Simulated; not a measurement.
# NiTe2 (Melonite) (P-3m1): a series of runs

One crystal, NiTe2 (Melonite), is run at these levels: PBE; tasks: single point.

Everything below comes from runs of the program. Logs are shortened: lines on timing, memory, paths and dates and some standing lists are left out, and cuts for length are marked.

### Step 1. Starting point

The structure is trigonal, space group P-3m1 (No. 164). Conventional cell: a = 3.861 Å, b = 3.861 Å, c = 5.297 Å, α = 90.00°, β = 90.00°, γ = 120.00°. Te (site symmetry 3m) has 3 Ni at 2.59 Å as nearest neighbours. Ni (site symmetry -3m) has 6 Te at 2.59 Å as nearest neighbours.

### Step 2. Single point, PBE

Contents of input.yaml:

```yaml
crystal:
  lattice:
    - [3.861, 0.0, 0.0]
    - [-1.9305, 3.343724084, 0.0]
    - [0.0, 0.0, 5.297]
  atoms:
    - { symbol: Te, position: [0.6666666667, 0.3333333333, 0.75] }
    - { symbol: Te, position: [0.3333333333, 0.6666666667, 0.25] }
    - { symbol: Ni, position: [0.0, 0.0, 0.0] }
hamiltonian:
  xc: pbe
  pseudopotentials: { kind: paw }
kpoints:
  mp_grid: { grid: [8, 8, 5] }
scf:
  occupations: { method: fermi_dirac, width: 0.05 }
output:
  forces: true
  stress: true
  eigenvalues: true
```

Potentials or basis: built-in PAW.

Started as:

```sh
dft run input.yaml --threads 2 --pin off --max-ram 5632MiB --backend cpu --events-out ev --progress --plain --runs-dir out
```

What it wrote:

```text
Warning: RAYON_NUM_THREADS=2 ignored (pool sized by the plan → 2); use --threads N
Engine: dft, x86_64-unknown-linux-gnu
Pseudopotentials: kind: paw
Pseudopotential: Te, paw, valence charge 16, recommended cutoff 420 eV (normal), Te.paw
Pseudopotential: Ni, paw, valence charge 18, recommended cutoff 420 eV (normal), Ni.paw
Functional definition: PBE
  parameter kappa = 0.804
  parameter beta = 0.06672455060314922
  exchange = pbe_x(kappa = kappa, mu = beta*pi^2/3)
  correlation = pbe_c(beta = beta)
Crystal: 3 atoms, lattice volume = 68.385 Å³
Basis set: ecut = 420 eV, 1325 PW (Γ), exchange–correlation on 54×54×72 points (8 copies of the dense FFT grid, shifted against one another)
Bands: 30, of which v1, the nominal top of the filled ones, is band 25 counted from 1 (24 counted from 0)
Symmetry: 12 space group operations
Space group: P-3m1 (ITA 164), of the structure as read, at distance tolerance 4.1e-5 Å
k-points: 40 of 320
Non-local potential: Te, projectors of the file, l = 0: 2, l = 1: 2, l = 2: 2, l = 3: 2
Non-local potential: Ni, projectors of the file, l = 0: 3, l = 1: 2, l = 2: 3, l = 3: 1
PAW form: soft (Blöchl's): semilocal exchange-correlation on the pseudo side does not see the compensation charge
PAW one-centre angular grid: Te, 590 points (default); XC on 64 Gauss nodes
PAW one-centre angular grid: Ni, 590 points (default); XC on 64 Gauss nodes
Initial density: superposition of atomic densities (neutral atoms: chi_scale 0, normalization atom), corrected by the library's trained network
Initial wavefunctions: pseudopotential atomic-orbital guess
Functional: x = pbe(κ = 0.804, μ = 0.2195149727645171), c = pbe(β = 0.06672455060314922)
SCF iter   1: F=—  HF=-19800.288597 eV  |F-HF|=—  |Δ(HF+E_count)|=         —  Δρ=4.57e-3  dr2=1.19e-2  ethr=1.77e-3  ⟨swp⟩=6.4  Hψ=5147  notcnv=0
preconditioner: auto → LDOS  [metal: Δε(μ)=0.008 eV  Ē_g=8.200 eV  σ=0.050 eV  W_gap=0.04  n_scr=22 (ndim 8)  ℏωp=21.1 eV  f_vac=0.013  D(μ)=2.67/eV (n_scr^D=22)  β→1.0]
SCF iter   2: F=—  HF=-19800.288084 eV  |F-HF|=—  |Δ(HF+E_count)|=   5.13e-4  Δρ=1.07e-3  dr2=4.26e-4  ethr=2.38e-5  ⟨swp⟩=2.0  Hψ=2193  notcnv=0  defer=1
SCF iter   3: F=—  HF=-19800.288206 eV  |F-HF|=—  |Δ(HF+E_count)|=   1.22e-4  Δρ=7.67e-4  dr2=4.54e-4  ethr=8.51e-7  ⟨swp⟩=2.0  Hψ=2158  notcnv=0  defer=1
SCF iter   4: F=—  HF=-19800.288131 eV  |F-HF|=—  |Δ(HF+E_count)|=   7.51e-5  Δρ=1.84e-4  dr2=1.83e-5  ethr=8.51e-7  ⟨swp⟩=2.0  Hψ=1999  notcnv=0  defer=1
SCF iter   5: F=—  HF=-19800.288092 eV  |F-HF|=—  |Δ(HF+E_count)|=   3.85e-5  Δρ=1.09e-4  dr2=4.86e-6  ethr=3.65e-8  ⟨swp⟩=2.0  Hψ=2032  notcnv=0  defer=1
SCF iter   6: F=—  HF=-19800.288093 eV  |F-HF|=—  |Δ(HF+E_count)|=   5.54e-7  Δρ=4.65e-5  dr2=7.89e-7  ethr=9.72e-9  ⟨swp⟩=2.0  Hψ=1552  notcnv=0  defer=1
SCF iter   7: F=-19800.288093 eV  HF=-19800.288093 eV  |F-HF|=4.11e-8  |Δ(HF+E_count)|=   4.29e-8  Δρ=1.49e-5  dr2=7.10e-8  ethr=2.00e-10  ⟨swp⟩=5.0  Hψ=5310  notcnv=0
SCF 1 converged in 7 iterations: F = -19800.288093 eV  dr2 = 7.10e-8
SCF converged after 7 iterations
Free energy (F): -19800.288093 eV
Harris-Foulkes:  -19800.288093 eV  (|F-HF|=4.11e-8)
Internal energy: -19800.267428 eV  (E = F + TS)
E sigma→0 (E₀):  -19800.277760 eV
Entropy (-TS):   -0.020665 eV (-6.888 meV/atom)
Fermi energy:    12.253342 eV
--- Per-component energies (eV) ---
  E_band       = -817.829788
  E_kinetic    = 645.664910
  E_local      = -7027.388973  (includes V_loc(G=0)·N_el)
  E_nonlocal   = 17.624485
  E_hartree    = 3577.620235
  E_xc         = -333.813019
  E_vxc        = -318.294017  (∫ρ·V_xc dr)
  E_paw        = -10957.448224  (= ΣΔE_a)
  E_vpaw       = -1290.698880  (= ΣTr[D̂ρ^β])
  E_aug_tail   = 0.000189  (compensation charges beyond the density's cutoff)
  E_ewald      = -5722.527031
  E_smearing   = -0.020665  (= −TS)
  E_closure    = -0.000000  (closes the sum)
  Σ components = -19800.288093   (vs F -19800.288093, Δ=0.00e0)
--- Forces (eV/Å), atoms counted from 1 ---
  atom   1  Te     0.00000000    -0.00000000     0.03328706
  atom   2  Te    -0.00000000     0.00000000    -0.03328706
  atom   3  Ni     0.00000000     0.00000000     0.00000000
  max |Σ_I F_I| component: 1.45e-19 eV/Å
--- Stress (GPa, compression-positive) ---
        1.304106       0.000000       0.000000
        0.000000       1.304106      -0.000000
        0.000000       0.000000       0.510556
  P = ⅓ Tr σ = 1.0396 GPa (10.396 kbar)
--- Band table (eV; the first three rows and the last of 40) ---
  k-point 0: bands = ["-91.1930", "-51.6126", "-51.6126", "-51.5752", "-24.9843", "-24.9843", "-24.9840", "-24.9815", "-24.9621", "-24.9621", "-24.9437", "-24.9437", "-24.9433", "-24.9433", "-1.4583", "1.8361", "6.2130", "8.7144", "8.7144", "10.1526", "10.1526", "10.6037", "12.5713", "12.5713", "13.2138", "13.2138", "14.5690", "15.8865", "17.7387", "18.7303"]
  k-point 1: bands = ["-91.1930", "-51.6126", "-51.6126", "-51.5752", "-24.9838", "-24.9826", "-24.9826", "-24.9817", "-24.9650", "-24.9650", "-24.9440", "-24.9440", "-24.9418", "-24.9418", "-1.2801", "1.2754", "7.0506", "8.7490", "8.7490", "10.1474", "10.1474", "10.6032", "12.3234", "12.3234", "13.5155", "13.5155", "13.6020", "16.1288", "18.0763", "18.3083"]
  k-point 2: bands = ["-91.1930", "-51.6126", "-51.6126", "-51.5753", "-24.9831", "-24.9823", "-24.9780", "-24.9780", "-24.9714", "-24.9714", "-24.9437", "-24.9437", "-24.9404", "-24.9404", "-0.8017", "0.3352", "8.6841", "8.8077", "8.8077", "10.1402", "10.1402", "10.5561", "11.8996", "12.0629", "12.0629", "13.8798", "13.8798", "16.7454", "17.7859", "17.7859"]
  k-point 39: bands = ["-91.1930", "-51.6131", "-51.6129", "-51.5752", "-24.9862", "-24.9858", "-24.9797", "-24.9698", "-24.9682", "-24.9674", "-24.9416", "-24.9404", "-24.9392", "-24.9377", "1.0720", "1.2148", "6.5432", "6.9860", "7.5728", "8.7243", "9.7606", "9.8782", "10.2913", "10.5418", "10.6453", "13.7266", "14.2338", "18.1240", "19.3587", "19.4348"]
```

Wall time 1.2 s (2 threads of Intel Xeon 6975P-C (Granite Rapids), shared host); peak memory 0.45 GiB.

What came out:

- Free energy: -19800.2881 eV
- Pressure: 1.0 GPa
- Largest force: 0.033 eV/Å
- Band gap on the k mesh: none (metal or under the smearing width)

Forces on the atoms (eV/Å):
```
Te   0.000  0.000  0.033
Te   0.000  0.000 -0.033
Ni   0.000  0.000  0.000
```

Levels at points of the mesh, in eV from the Fermi level:
```tsv
k point	band 23	band 24	band 25	band 26	band 27	band 28
(0.00, 0.00, 0.00)	0.32	0.32	0.96	0.96	2.32	3.63
(0.00, -0.50, 0.00)	-1.94	-1.90	-1.74	-0.01	2.02	3.33
```

Spin-orbit coupling is left out, which matters for the levels of Te. Spin polarisation is off, so any magnetic state and its effect on volume and gap are missing.

### Step 3. Single point, PBE, collinear spin, ferromagnetic start

Edit input.yaml of step 2 so:

```diff
@@ -8,3 +8,3 @@
     - { symbol: Te, position: [0.3333333333, 0.6666666667, 0.25] }
-    - { symbol: Ni, position: [0.0, 0.0, 0.0] }
+    - { symbol: Ni, position: [0.0, 0.0, 0.0], spin: 1.0 }
 hamiltonian:
@@ -12,2 +12,4 @@
   pseudopotentials: { kind: paw }
+magnetization:
+  spin_polarized: true
 kpoints:
```

Potentials or basis: built-in PAW.

Started as:

```sh
dft run input.yaml --threads 2 --pin off --max-ram 5632MiB --backend cpu --events-out ev --progress --plain --runs-dir out
```

What it wrote:

```text
Warning: RAYON_NUM_THREADS=2 ignored (pool sized by the plan → 2); use --threads N
[... 9 set-up lines as earlier in the session ...]
Crystal: 3 atoms, lattice volume = 68.385 Å³
Basis set: ecut = 420 eV, 1325 PW (Γ), exchange–correlation on 54×54×72 points (8 copies of the dense FFT grid, shifted against one another)
Bands: 31, of which v1, the nominal top of the filled ones, is band 25 counted from 1 (24 counted from 0)
[... 2 set-up lines as earlier in the session ...]
Magnetic group: BNS 164.85 (UNI 1315), of the structure as read, at distance tolerance 4.1e-5 Å
k-points: 40 of 320
[... 3 set-up lines as earlier in the session ...]
[... 39 lines left out ...]
  E_local      = -7027.397167  (includes V_loc(G=0)·N_el)
  E_nonlocal   = 17.626129
  E_hartree    = 3577.627052
  E_xc         = -333.812813
  E_vxc        = -318.293715  (∫ρ·V_xc dr)
  E_paw        = -10957.448236  (= ΣΔE_a)
  E_vpaw       = -1290.699823  (= ΣTr[D̂ρ^β])
  E_aug_tail   = 0.000189  (compensation charges beyond the density's cutoff)
  E_ewald      = -5722.527031
  E_smearing   = -0.020665  (= −TS)
  E_closure    = -0.000000  (closes the sum)
  Σ components = -19800.288093   (vs F -19800.288093, Δ=0.00e0)
--- Forces (eV/Å), atoms counted from 1 ---
  atom   1  Te     0.00000000     0.00000000     0.03325529
  atom   2  Te    -0.00000000     0.00000000    -0.03325529
  atom   3  Ni    -0.00000000    -0.00000000     0.00000000
  max |Σ_I F_I| component: 1.05e-30 eV/Å
--- Stress (GPa, compression-positive) ---
        1.304333       0.000000       0.000000
        0.000000       1.304333      -0.000000
        0.000000       0.000000       0.510826
  P = ⅓ Tr σ = 1.0398 GPa (10.398 kbar)
--- Band table (eV; the first three rows and the last of 80) ---
  k-point 0 ↑: bands = ["-91.1931", "-51.6127", "-51.6127", "-51.5753", "-24.9845", "-24.9845", "-24.9842", "-24.9817", "-24.9623", "-24.9623", "-24.9439", "-24.9439", "-24.9434", "-24.9434", "-1.4584", "1.8360", "6.2130", "8.7143", "8.7143", "10.1526", "10.1526", "10.6037", "12.5713", "12.5713", "13.2137", "13.2137", "14.5689", "15.8864", "17.7387", "18.7303", "18.7303"]
  k-point 1 ↑: bands = ["-91.1931", "-51.6127", "-51.6127", "-51.5753", "-24.9839", "-24.9828", "-24.9828", "-24.9819", "-24.9652", "-24.9652", "-24.9442", "-24.9442", "-24.9419", "-24.9419", "-1.2802", "1.2753", "7.0506", "8.7490", "8.7490", "10.1474", "10.1474", "10.6032", "12.3234", "12.3234", "13.5154", "13.5154", "13.6019", "16.1288", "18.0763", "18.3083", "18.3083"]
  k-point 2 ↑: bands = ["-91.1931", "-51.6127", "-51.6127", "-51.5753", "-24.9833", "-24.9825", "-24.9782", "-24.9782", "-24.9715", "-24.9715", "-24.9439", "-24.9439", "-24.9406", "-24.9406", "-0.8018", "0.3351", "8.6841", "8.8076", "8.8076", "10.1402", "10.1402", "10.5561", "11.8995", "12.0628", "12.0628", "13.8797", "13.8797", "16.7454", "17.7859", "17.7859", "18.2816"]
  k-point 39 ↓: bands = ["-91.1931", "-51.6132", "-51.6130", "-51.5752", "-24.9863", "-24.9859", "-24.9799", "-24.9700", "-24.9684", "-24.9676", "-24.9418", "-24.9406", "-24.9394", "-24.9378", "1.0719", "1.2147", "6.5432", "6.9860", "7.5727", "8.7243", "9.7606", "9.8781", "10.2913", "10.5418", "10.6453", "13.7266", "14.2337", "18.1240", "19.3587", "19.4347", "19.6994"]
```

It took 3.2 s on 2 threads of Intel Xeon 6975P-C (Granite Rapids), shared host; peak memory 0.51 GiB.

Results:

```yaml
Free_energy: -19800.2881 eV
Pressure: 1.0 GPa
Largest_force: 0.033 eV/Å
Band_gap_on_the_k_mesh: none (metal or under the smearing width)
Net_moment: 0.00 μB per cell
Absolute_moment: 0.00 μB per cell
```

Forces in eV/Å, atoms in the order of the input:
```
Te   0.000  0.000  0.033
Te   0.000  0.000 -0.033
Ni   0.000  0.000  0.000
```

Caveat: the starting moments weren't kept. The run has no spin-orbit coupling, so splittings on Te are missing.

### Step 4. Single point, PBE, collinear spin, random start

Edit input.yaml of step 3 so:

```diff
@@ -8,3 +8,3 @@
     - { symbol: Te, position: [0.3333333333, 0.6666666667, 0.25] }
-    - { symbol: Ni, position: [0.0, 0.0, 0.0], spin: 1.0 }
+    - { symbol: Ni, position: [0.0, 0.0, 0.0], spin: 1.01 }
 hamiltonian:
```

Started as:

```sh
dft run input.yaml --threads 2 --pin off --max-ram 5632MiB --backend cpu --events-out ev --progress --plain --runs-dir out
```

Run time: 3.2 s. Hardware: 2 threads of Intel Xeon 6975P-C (Granite Rapids), shared host; peak memory 0.5 GiB.

The run converged. Its results:

```yaml
Free_energy: -19800.2881 eV
Pressure: 1.0 GPa
Largest_force: 0.033 eV/Å
Band_gap_on_the_k_mesh: none (metal or under the smearing width)
Net_moment: 0.00 μB per cell
Absolute_moment: 0.00 μB per cell
```

Forces in eV/Å, atoms in the order of the input:
```
Te   0.000  0.000  0.033
Te   0.000  0.000 -0.033
Ni   0.000  0.000  0.000
```

Stress tensor (GPa, compression positive):
```
1.30 0.00 0.00
0.00 1.30 0.00
0.00 0.00 0.51
```

Levels at points of the mesh, in eV from the Fermi level:
Spin up:
| k point | band 23 | band 24 | band 25 | band 26 | band 27 | band 28 |
| --- | --- | --- | --- | --- | --- | --- |
| (0.00, 0.00, 0.00) | 0.32 | 0.32 | 0.96 | 0.96 | 2.32 | 3.63 |
| (0.00, -0.50, 0.00) | -1.94 | -1.90 | -1.74 | -0.01 | 2.02 | 3.33 |
Spin down:
| k point | band 21 | band 22 | band 23 | band 24 | band 25 | band 26 | band 27 | band 28 | band 29 | band 30 |
| --- | --- | --- | --- | --- | --- | --- | --- | --- | --- | --- |
| (0.00, 0.00, 0.00) | -2.10 | -1.65 | 0.32 | 0.32 | 0.96 | 0.96 | 2.32 | 3.63 | 5.49 | 6.48 |
| (0.00, -0.50, 0.00) | -3.03 | -2.84 | -1.94 | -1.90 | -1.74 | -0.01 | 2.02 | 3.33 | 5.84 | 5.87 |

Caveat: the starting moments weren't kept. The run has no spin-orbit coupling, so splittings on Te are missing.

### Step 5. The runs side by side

```tsv
spin	gap on the mesh (eV)	pressure (GPa)	moment (μB)	largest force (eV/Å)
off	none	1.0	-	0.03
collinear, ferromagnetic start	none	1.0	0.00	0.03
collinear, random start	none	1.0	0.00	0.03
```

Alike in all rows: task single point; level PBE; potentials or basis built-in PAW; cell as given; k mesh 8 × 8 × 5; cutoff (eV) 420; smearing fermi-dirac 0.05 eV.

Every run on the cell as given and a fine mesh finds a metal.

Caveats: the starting moments weren't kept (some runs).

Absolute energies hang on the potentials; compare differences alone.
